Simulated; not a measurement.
# HgS: equation of state with PBEsol+D4

HgS:

```
Hg S
1.0
     0.00000    2.92585    2.92585
     2.92585    0.00000    2.92585
     2.92585    2.92585    0.00000
Hg S
1 1
Direct
  0.00000 0.00000 0.00000
  0.75000 0.75000 0.75000
```

Measurements of this composition are mostly on another form, of space group No. 152.

- Program: an electronic-structure code
- Task: equation of state
- Functional: PBEsol
- Dispersion: D4
- Potentials or basis: built-in PAW
- Cutoff: 420 eV
- Density cutoff: 1680 eV
- k mesh: 8 × 8 × 8
- Occupations: fermi-dirac, width 0.05 eV
- Spin: no spin polarisation

```
Equilibrium volume                      : 24.88 Å³/atom
Bulk modulus                            : 64 GPa
Pressure derivative of the bulk modulus : 4.9
```

Energy against volume, from the lowest point:
| volume (Å³/atom) | energy (meV/atom) |
| --- | --- |
| 23.544 | 15.86 |
| 24.045 | 5.83 |
| 24.546 | 0.73 |
| 25.047 | 0.00 |
| 25.548 | 3.15 |
| 26.049 | 9.75 |
| 26.550 | 19.40 |

All runs of the series together: 11 s on 2 threads of Arm Neoverse V1 (shared host).

The run has no spin-orbit coupling, so splittings on Hg are missing.
